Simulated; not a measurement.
**Equation of state of ZrRu from a dense series**

```xyz
2
Lattice="3.2500 0.0000 0.0000 0.0000 3.2500 0.0000 0.0000 0.0000 3.2500" Properties=species:S:1:pos:R:3 pbc="T T T"
Zr    1.6250    1.6250    1.6250
Ru    0.0000    0.0000    0.0000
```

Atom numbers follow the list: Zr1, Ru2.

The cell comes from COD entry 1539013, which wasn't checked; take it as a given geometry.

Theory: DFT, PBEsol, all-electron LAPW, scalar-relativistic.

Numerical set-up: a Γ-centred 13×13×13 k mesh, Fermi–Dirac smearing of 0.08 eV, basis error target 0.25 meV/atom, no spin polarisation.

The cell is scaled evenly. Fractional coordinates are held (clamped ions).

| V (Å³/atom) | P (GPa) |
| --- | --- |
| 16.134 | 9.95 |
| 16.478 | 5.12 |
| 16.821 | 0.76 |
| 16.992 | -1.25 |
| 17.164 | -3.16 |
| 17.336 | -4.97 |
| 17.507 | -6.69 |
| 18.194 | -12.72 |

(1) Fit a third-order Birch–Murnaghan curve to the pressures.

(2) Predict the pressure at the withheld volume, 17.851 Å³/atom.

Answers

(1) P = (3B0/2)(y^(7/2) − y^(5/2))[1 + (3/4)(B0′ − 4)(y − 1)] with y = (V0/V)^(2/3) fits within 0.01 GPa for V0 = 16.885 Å³/atom, B0 = 199.1 GPa and B0′ = 4.18.

(2) There y = 0.9636, so the fit gives -9.86 GPa; the run gave -9.87 GPa.

Cost: 9 timed runs behind this (inputs of 2 atoms) took 30 to 66 s of wall time each (median 47 s), on one thread of Intel Xeon 6975P-C (Granite Rapids) or Intel Xeon Platinum 8488C (Sapphire Rapids). The hosts were shared with other jobs. The program was a development build.
